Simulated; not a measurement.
## Na-23 fingerprints of the forms of NaYMg14O16

Computed with an electronic-structure code: DFT, PBE, plane waves and PAW, scalar-relativistic, 420 eV cutoff. Q(Na-23) = 104.0 mb, I = 3/2. The cells come from the Materials Project (computed, not necessarily observed phases), with the atoms as given. Spin–orbit coupling is left out.

**Question.** A calculated Na-23 parameter set reads: |C_Q| = 3.08 MHz, η = 0.82. Which structure does it belong to?
A. Pmmm, 32 atoms in the cell run; Na site: 6 O at 2.17–2.30 Å
B. P4/mmm, 32 atoms in the cell run; Na site: 6 O at 2.18–2.29 Å

**Answer.** A. NaYMg14O16 in Pmmm gives |C_Q| = 3.08 MHz, η = 0.82; there Na has 6 O at 2.17–2.30 Å. NaYMg14O16 in P4/mmm gives |C_Q| = 4.00 MHz, η = 0.00; there Na has 6 O at 2.18–2.29 Å.

Of two timed runs behind this, the shorter took 46 s of wall time and the longer 80 s, on one thread of Arm Neoverse V1 or Intel Xeon Platinum 8375C (Ice Lake). Shared hosts; development build.
